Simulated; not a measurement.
RbCl (from a published structure) (r2SCAN geometry), in the program:

```yaml
crystal:
  lattice:
    - [3.93246, 0.00000, 0.00000]
    - [0.00000, 3.93246, 0.00000]
    - [0.00000, 0.00000, 3.93246]
  atoms:
    - { symbol: Rb, position: [0.00000, 0.00000, 0.00000] }
    - { symbol: Cl, position: [0.50000, 0.50000, 0.50000] }
```

G0W0@PBE with 333 empty bands, a screening cutoff of 180 eV and a 4×4×4 mesh (PAW, contour deformation) gives 7.551 eV over the mesh points, from a PBE gap of 4.982 eV; it sums over 341 bands with 341 plane waves in the screening and a wave cutoff of 420 eV. G0W0 values are finite-basis, finite-mesh values. Computed at 0 K without zero-point motion; spin polarisation is off.

(1) Estimate the gap with starting point PBE0.

(2) Estimate the gap with empty bands 646, screening cutoff 260 eV.

(3) Estimate the gap with frequency model Godby-Needs pole.

## Answers

(1) 8.391 eV (+0.840 eV), from a Kohn-Sham gap of 7.049 eV.

(2) 7.619 eV (+0.068 eV), from a Kohn-Sham gap of 4.982 eV.

(3) 7.542 eV (-0.009 eV), from a Kohn-Sham gap of 4.982 eV.

Timing: 4 timed runs behind this (inputs of 2 atoms) took 8.5 to 32 s of wall time each, on one NVIDIA H100 GPU, with one thread of AMD EPYC 7R13 (Zen 3). The hosts were shared, so the times are rough. The program was a development build.
